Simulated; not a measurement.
GaP: Ge on a Ga site

Computed with a plane-wave PAW code (scalar-relativistic, PAW set soft_2): PBE, collinear spin where a state has unpaired electrons to hold, 420 eV cutoff, k-mesh 2×2×2 shifted by half a step.

The relaxed host crystal (Kohn–Sham gap 1.58 eV over the whole zone):

```
Ga P
1.0
     0.00000    2.75256    2.75256
     2.75256    0.00000    2.75256
     2.75256    2.75256    0.00000
Ga P
1 1
Direct
  0.00000 0.00000 0.00000
  0.25000 0.25000 0.25000
```

Supercell of 32 atoms, rows of the matrix [[1,1,-3],[1,1,1],[1,-3,1]] times the cell vectors; Ge on a Ga site at (0.000, 0.000, 0.000) in fractions of the cell above. Atoms are relaxed at the host's cell; charged cells sit in a uniform background.

Distances from the Ge atom (Å), by shell of the perfect crystal:

```
shell  perfect crystal  charge +1  charge 0
  4 P             2.38       2.38      2.42
```

```json
{"charge": "+1", "moment of the cell (μB)": "0.00", "moment on Ge (μB)": "0.00", "gap of the cell on the mesh (eV)": "2.06", "carriers": "none in the bands"}
{"charge": "0", "moment of the cell (μB)": "0.48", "moment on Ge (μB)": "0.03", "gap of the cell on the mesh (eV)": "0.00", "carriers": "in a band of the host or near its edge"}
```

On this mesh the host's own supercell has a gap of 2.30 eV.

Task: What do these numbers say about the valence and the carriers?

Result: At charge 0 a carrier lies in a band of the host or at its edge (levels aligned by the semicore states), so it isn't shown to be bound to the defect (semilocal functionals spread carriers too far and can miss a bound one), and no level is taken from that state.

Task: Where are the charge-transition levels, and which charge is stable?

Result: No transition between neighbouring charges can be given. Lowest charge for a Fermi level at the valence band top: +1, at mid gap: +1 (among the charges +1, 0). With the Fermi level at the valence band top the state +1 costs 0.40 eV, and 1.19 eV with the Fermi level at mid gap, which lies 0.79 eV above the valence band top; atoms are taken from and to the elements' standard states.

No formation energy is given for the neutral state, since the neutral cell holds a carrier in a band.

Relaxed cell at charge +1:

```
GaP Ge_Ga charge 1
1.0
    -5.5051   -5.5051    5.5051
     5.5051    5.5051    5.5051
    -5.5051    5.5051   -5.5051
Ge Ga P
1 15 16
Direct
  0.2500 0.5000 0.2500
  0.4980 0.5000 0.9969
  0.2500 0.7480 0.9969
  0.7500 0.5000 0.7500
  0.5031 0.7531 0.7511
  0.2500 0.0000 0.7500
  0.9969 0.5000 0.4980
  0.7511 0.7531 0.5031
  0.5031 0.0011 0.5031
  0.2500 0.2469 0.4980
  0.9969 0.7480 0.2500
  0.7500 0.0000 0.2500
  0.4980 0.2469 0.2500
  0.0020 0.9989 0.0020
  0.7489 0.2520 0.0020
  0.0020 0.2520 0.7489
  0.0009 0.2509 0.0009
  0.2500 0.2500 0.7490
  0.0000 0.5000 0.7490
  0.5000 0.2490 0.5000
  0.2500 0.5000 0.4991
  0.9990 0.7500 0.5000
  0.7490 0.2500 0.2500
  0.4991 0.5000 0.2500
  0.2500 0.7491 0.2500
  0.0000 0.9990 0.2500
  0.7490 0.5000 0.0000
  0.5000 0.7500 0.9990
  0.2500 0.9990 0.0000
  0.7510 0.7510 0.7510
  0.5010 0.0010 0.7510
  0.7510 0.0010 0.5010
```

Caveats: semilocal functionals make gaps too small, which shifts levels too; small supercell, so energies and levels can be off by tenths of an eV; the atoms kept the symmetry of the start, so a distorted state could lie lower; the program doubts the potential alignment, as is usual in cells this small.

Germanium on the gallium site behaves as a group-14 donor. It brings one valence electron more than gallium, and in the +1 state the four Ge–P bonds are filled with nothing left over, which fits the zero moment and the absence of carriers. The Ge–P distance of 2.38 Å equals that of the perfect crystal, as expected for neighbours in the same row with similar covalent radii.

Adding the electron lengthens these bonds to 2.42 Å. This suggests that the occupied conduction state has some Ge–P antibonding character, probably with Ge 4s weight, rather than being a purely host-like carrier. The narrower gap of the charged cell, 2.06 eV against 2.30 eV for the host, points the same way: the more attractive Ge core probably pulls down the conduction edge. Neither observation establishes a bound donor state.

The formation energies refer to gallium-rich conditions, and a lower gallium chemical potential would favour this substitution. Net n-type doping doesn't follow, since germanium can also replace phosphorus and act as a compensating acceptor.

Timing: 6 of the runs behind this needed 0.85 to 47 s of wall time each (median 4.7 s), on 8 threads of Arm Neoverse V2. Of these: PBE cell relaxation (2 atoms), 1.4 s; PBE single point (32 atoms), 4.3 s; PBE phonon run, 5 s; PBE relaxation (2 runs, 32 atoms), 19 to 47 s each. Launch command: `dft run input.yaml --threads 8 --pin off --max-ram 16384MiB --backend cpu --events-out ev --progress --plain --runs-dir out`. The times give a sense of scale, and aren't a controlled comparison. The machines were shared, and the program was a development build.
